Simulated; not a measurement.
Calculated 17O NMR of the central transition for Li₂SnH₆O₆

Cell: a Materials Project structure (computed, not necessarily an observed phase), taken as it stands.

```cif
data_Li2SnH6O6
_symmetry_space_group_name_H-M 'P2_1/c'
_symmetry_Int_Tables_number 14
_cell_length_a 5.2310
_cell_length_b 5.6332
_cell_length_c 10.0886
_cell_angle_alpha 90.000
_cell_angle_beta 114.103
_cell_angle_gamma 90.000
loop_
_atom_site_label
_atom_site_type_symbol
_atom_site_symmetry_multiplicity
_atom_site_Wyckoff_symbol
_atom_site_fract_x
_atom_site_fract_y
_atom_site_fract_z
Li Li 4 e 0.0636 0.7305 0.6581
Sn Sn 2 b 0.5000 0.0000 0.0000
H7 H 4 e 0.0033 0.8225 0.8794
H11 H 4 e 0.3331 0.4207 0.0626
H15 H 4 e 0.5584 0.7530 0.2309
O19 O 4 e 0.1140 0.9064 0.8342
O23 O 4 e 0.2561 0.2584 0.0488
O27 O 4 e 0.4139 0.7544 0.1308
```

One atom of each set is listed.

The numbers come from a DFT calculation (PBE, plane waves and PAW, scalar-relativistic, 420 eV cutoff, Γ-centred 4×4×3 k-points, Fermi–Dirac smearing 0.02 eV).

17O has I = 5/2 and Q = -25.58 mb (Pyykkö 2018); at 7.05 T its Larmor frequency is ν₀ = 40.7 MHz. Only the quadrupole interaction is simulated: positions count from each site's isotropic chemical shift, and J coupling is left out, as are shift anisotropy and dipolar coupling, which fast spinning averages.

Task: What does the 17O spectrum (fast magic-angle spinning) show for each site?

Result: 

| site | first shell | C_Q (MHz) | η | P_Q (MHz) | δ_QIS (ppm) | breadth (kHz) |
| --- | --- | --- | --- | --- | --- | --- |
| O19 | 1 H at 0.99 Å, 2 Li at 1.96–2.06 Å, 1 Sn at 2.10 Å | -6.19 | 0.87 | 6.93 | -174 | 15.9 |
| O23 | 1 H at 0.99 Å, 1 Li at 2.08 Å, 1 Sn at 2.12 Å; also 2 H at 1.84–2.03 Å, 1 Li at 3.27 Å | -6.34 | 0.74 | 6.89 | -172 | 16.0 |
| O27 | 1 H at 0.98 Å, 1 Li at 1.96 Å, 1 Sn at 2.08 Å; also 1 H at 1.99 Å | -6.64 | 0.88 | 7.45 | -201 | 18.3 |

δ_QIS = −(ν_Q²/30ν₀²)[I(I+1) − 3/4](1 + η²/3) × 10⁶ ppm with ν_Q = 3|C_Q|/[2I(2I−1)]; it falls as 1/B₀² in ppm, and the breadth as 1/B₀ in kHz.

The broadest static pattern spans 61 kHz. The table holds for spinning faster than that; slower spinning leaves sidebands.

Without spin–orbit coupling (the program notes it for Sn) the gradients can shift by some per cent, and by up to a factor of two, as the program warns.

Run time: the run behind this (30 atoms in its input) took 60 s (wall time) on one thread of Arm Neoverse V1. The command was `dft run input.yaml --threads 1 --pin off --max-ram 2560MiB --backend cpu --events-out ev --progress --plain --runs-dir out`. The host was shared, so the time is rough. The program was a development build.
